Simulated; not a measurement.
**GaN (P6_3mc), one atom moved over a plane**

All numbers below come from DFT PBE, scalar-relativistic, plane waves, PAW. The runs took a 420 eV cutoff, a Γ-centred 12×12×6 mesh and Gaussian smearing (0.05 eV). No spin polarisation. Energies are free energies at this smearing, counted from the undisturbed cell; pressure is positive in compression.

Zero of the scan (as given, not relaxed at this level; it stands at 7.3 GPa):

```
Ga N
1.0
     3.18000    0.00000    0.00000
    -1.59000    2.75396    0.00000
     0.00000    0.00000    5.16600
Ga N
2 2
Direct
  0.33333 0.66667 0.00000
  0.66667 0.33333 0.50000
  0.33333 0.66667 0.37500
  0.66667 0.33333 0.87500
```

Atom 3 (N) is moved by p along (1.000, 0.000, 0.000) and q along (0.000, 0.000, 1.000) (Å), all else fixed. Points are written (p, q).

p was sampled at -0.200, -0.100, 0.000, 0.100, 0.200 and q at -0.200, -0.100, 0.000, 0.100, 0.200.

Task: Where on the computed points is the energy highest, and how high?

Result: At (-0.200, 0.200), (0.200, 0.200): 0.68 eV/cell.

Task: Away from (0, 0), which computed point is lowest?

Result: (-0.100, 0.000), (0.100, 0.000): 0.07 eV/cell.

The map, in eV/cell:

```csv
p \ q,-0.200,-0.100,0.000,0.100,0.200
-0.200,0.66,0.33,0.28,0.42,0.68
-0.100,0.55,0.17,0.07,0.16,0.37
0.000,0.52,0.12,0.00,0.07,0.27
0.100,0.55,0.17,0.07,0.16,0.37
0.200,0.66,0.33,0.28,0.42,0.68
```

Cost: 15 of the runs behind this (PBE single point; inputs of 4 atoms) took 2.5 to 28 s of wall time each (median 22 s), on 1 to 2 threads of Arm Neoverse V2 or Intel Xeon Platinum 8488C (Sapphire Rapids). Launch command of the longest: `dft run input.yaml --threads 1 --pin off --max-ram 2560MiB --backend cpu --events-out ev --progress --plain --runs-dir out`. The hosts were shared, and the program was a development build.
